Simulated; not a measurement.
## Does relaxation matter for the field gradients of NbPO5?

Start: an entry of the Crystallography Open Database (COD) (listed for 600 K), atoms as given.

```cif
data_NbPO5
_symmetry_space_group_name_H-M 'P4/nmm:1'
_symmetry_Int_Tables_number 129
_cell_length_a 6.4035
_cell_length_b 6.4035
_cell_length_c 4.1281
_cell_angle_alpha 90.000
_cell_angle_beta 90.000
_cell_angle_gamma 90.000
loop_
_atom_site_label
_atom_site_type_symbol
_atom_site_symmetry_multiplicity
_atom_site_Wyckoff_symbol
_atom_site_fract_x
_atom_site_fract_y
_atom_site_fract_z
Nb Nb 2 c 0.5000 0.0000 0.7815
P P 2 b 0.5000 0.5000 0.5000
O5 O 2 c 0.5000 0.0000 0.2046
O7 O 8 i 0.0000 0.1943 0.2876
```

One atom of each set is listed.

Computed with an electronic-structure code: DFT, PBE, plane waves and PAW, scalar-relativistic, 420 eV cutoff, Γ-centred 4×4×6 k-points, Fermi–Dirac smearing 0.02 eV.

The largest force at the start is 0.61 eV/Å. Relaxing the ions at fixed cell moves them by 0.045 Å at most (atom 5, O) and 0.027 Å rms.

```tsv
site	moved (Å)	first shell before	first shell after	V_zz before (10²¹ V/m²)	η before
Nb	0.026	5 O at 1.75–1.98 Å	5 O at 1.77–1.98 Å	1.93	0.00
P	0.000	4 O at 1.52 Å	4 O at 1.53 Å	1.24	0.00
O5	0.045	1 Nb at 1.75 Å	1 Nb at 1.77 Å	-0.56	0.00
O7	0.024	1 P at 1.52 Å, 1 Nb at 1.98 Å, angle 153°	1 P at 1.53 Å, 1 Nb at 1.98 Å, angle 152°	9.59	0.01
```

Task: How do the gradients change?

Result: 

```csv
site,V_zz after,η after,change of V_zz
Nb,1.34,0.00,-0.59
P,0.95,0.00,-0.29
O5,-0.33,0.00,+0.23
O7,9.90,0.00,+0.31
```

The largest change of V_zz is on Nb, from 1.93 to 1.34. In per cent, |V_zz| changes by -30 on Nb, -23 on P, -41 to +3 on O (all sites that start above 0.5).

Without spin–orbit coupling (the program notes it for Nb) the gradients can shift by some per cent, and by up to a factor of two, as the program warns.
After: At this cell the principal stresses reach 6 GPa in size with PBE, which can matter for small gradients.

Cost: of two timed runs behind this (inputs of 14 atoms), the shorter needed 29 s of wall time and the longer 95 s, on one thread of Intel Xeon Platinum 8488C (Sapphire Rapids). Launch command: `dft run input.yaml --threads 1 --pin off --max-ram 2560MiB --backend cpu --events-out ev --progress --plain --runs-dir out`. The hosts were shared with other jobs. The program was a development build.
